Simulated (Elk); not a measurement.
# Bi: the change of interstitial charge with volume per atom

All results are calculated (Elk 11.2.3 patched). All-electron APW+lo DFT of a crystal at fixed atoms; charges and moments inside the muffin-tin spheres and between them, moments signed along the start.

Cell of the first row (space group P2_1/m, No. 11):
```
CELL_PARAMETERS angstrom
4.56110 0.00000 0.00000
0.00000 4.56350 0.00000
-0.05810 0.00000 6.32470
ATOMIC_POSITIONS crystal
Bi 0.82632 0.25000 0.23615
Bi 0.69753 0.25000 0.73420
Bi 0.30247 0.75000 0.26580
Bi 0.17368 0.75000 0.76385
```

Settings of every row: method all-electron APW+lo; functional PBE; relativity scalar; k mesh 6x6x5; filling fermi-dirac; smearing width 0.0272 eV; radius times cutoff 8; density cutoff 16 1/bohr; wave l max 10; potential l max 7; inner l max 3; radial mesh scale 2; empty states per atom 8; radial step 4; loop limit 120; point nuclei yes; added local orbitals none.

Atom:
```csv
element,start moment (sign of the seed field),sphere radius (Å)
Bi,0,1.4817
Bi,0,1.4817
Bi,0,1.4817
Bi,0,1.4817
```

Limits: no spin-orbit coupling on heavy atoms; the cell comes from a prototype or a list of computed structures and needn't be the stable phase.

```csv
row,volume per atom (Å³),interstitial charge (electrons)
1,32.912,7.1575
2,33.612,7.2379
3,34.312,7.3131
4,34.662,7.3489
5,35.012,7.3836
6,35.362,7.4172
7,35.713,?
8,36.413,7.5116
9,37.113,7.5698
```

Question: what interstitial charge should row 7 give?

Worked fit of interstitial charge. Take t = volume per atom − 35, in Å³. The shown rows have t = -2.088, -1.388, -0.688, -0.338, 0.012, 0.362, 1.413, 2.113. Least squares give interstitial charge = 7.38249 + 0.098103 × t − 0.004549 × t² electrons; a straight line predicts inner rows, each left out in turn, worse (root mean square 0.0066 against 0.00036 electrons). The rows lie off it by -0.0003, 0.0003, 0.0003, 0.0001, -0.0001, -0.0002, -0.0004, 0.0003, a smooth pattern that one more power would take up: the form is only approximate. The withheld row has t = 0.713, so the fit gives 7.38249 + 0.098103 × (0.713) − 0.004549 × (0.713)² = 7.4501 electrons.

The calculation gave 7.4497 electrons. The fit lies 0.0004 electrons (0.097 % of the column's range) above it; its largest miss of a shown row is 0.0004 electrons.

Run times: 9 timed runs behind this (inputs of 4 atoms) needed 1.9 to 5.7 min of wall time each (median 2.7 min), on one thread of Arm Neoverse N1 or Intel Xeon 6975P-C (Granite Rapids). Launch command: `OMP_NUM_THREADS=1 elk`. The hosts were shared with other jobs, which can slow a run.
